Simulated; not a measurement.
What does this script print? It uses an electronic-structure code through its Python package.

`irf4.yaml`
```yaml
crystal:
  lattice:
    - [0.0, 4.867952, 2.830873]
    - [4.614413, 0.0, 2.830873]
    - [4.614413, 4.867952, 0.0]
  atoms:
    - { symbol: Ir, position: [0.25607, 0.25607, 0.74393] }
    - { symbol: Ir, position: [0.50607, 0.50607, 0.99393] }
    - { symbol: F, position: [0.683182, 0.772132, 0.977316] }
    - { symbol: F, position: [0.772132, 0.683182, 0.56737] }
    - { symbol: F, position: [0.792884, 0.206323, 0.044902] }
    - { symbol: F, position: [0.206323, 0.792884, 0.955891] }
    - { symbol: F, position: [0.294109, 0.205098, 0.043677] }
    - { symbol: F, position: [0.205098, 0.294109, 0.457116] }
    - { symbol: F, position: [0.272684, 0.68263, 0.566818] }
    - { symbol: F, position: [0.68263, 0.272684, 0.477868] }
kpoints:
  mp_grid: { kspacing: 0.3 }
hamiltonian:
  xc: pbesol
scf:
  occupations: { method: gaussian, width: 0.15 }
  n_extra_bands: 2
basis:
  ecutwfc: "420 eV"
output:
  forces: true
  stress: true
relax:
  f_tol: 0.01
```

`convert_irf4.py`
```python
# -*- coding: utf-8 -*-
'''Turn an input file for IrF4 into a chain of calls.'''

import dft

job = dft.Calculation.from_yaml('irf4.yaml')
print(job.to_python())
```

Output of `python convert_irf4.py`:
```text
(
    az.Lattice.of(((0.0, 4.867952, 2.830873), (4.614413, 0.0, 2.830873), (4.614413, 4.867952, 0.0)))
    .atom("Ir", (0.25607, 0.25607, 0.74393))
    .atom("Ir", (0.50607, 0.50607, 0.99393))
    .atom("F", (0.683182, 0.772132, 0.977316))
    .atom("F", (0.772132, 0.683182, 0.56737))
    .atom("F", (0.792884, 0.206323, 0.044902))
    .atom("F", (0.206323, 0.792884, 0.955891))
    .atom("F", (0.294109, 0.205098, 0.043677))
    .atom("F", (0.205098, 0.294109, 0.457116))
    .atom("F", (0.272684, 0.68263, 0.566818))
    .atom("F", (0.68263, 0.272684, 0.477868))
    .calculation()
    .basis(cutoff=420.0)
    .kpoints(spacing=0.3)
    .functional("pbesol")
    .scf(extra_bands=2)
    .occupations(method="gaussian", width=0.15)
    .relax(force_tolerance=0.01)
    .forces()
    .stress()
)
```

The input is only written out: it wasn't run, and its settings aren't tested. The structure comes from a database and needn't be a stable phase.

(A comment or docstring line of the script was reworded after the run, the code is as it ran.)

Timing: the run behind this (10 atoms in its input) took 0.4 s of wall time on one thread of Arm Neoverse V2. The host was shared, so the time is rough. The program was a development build.
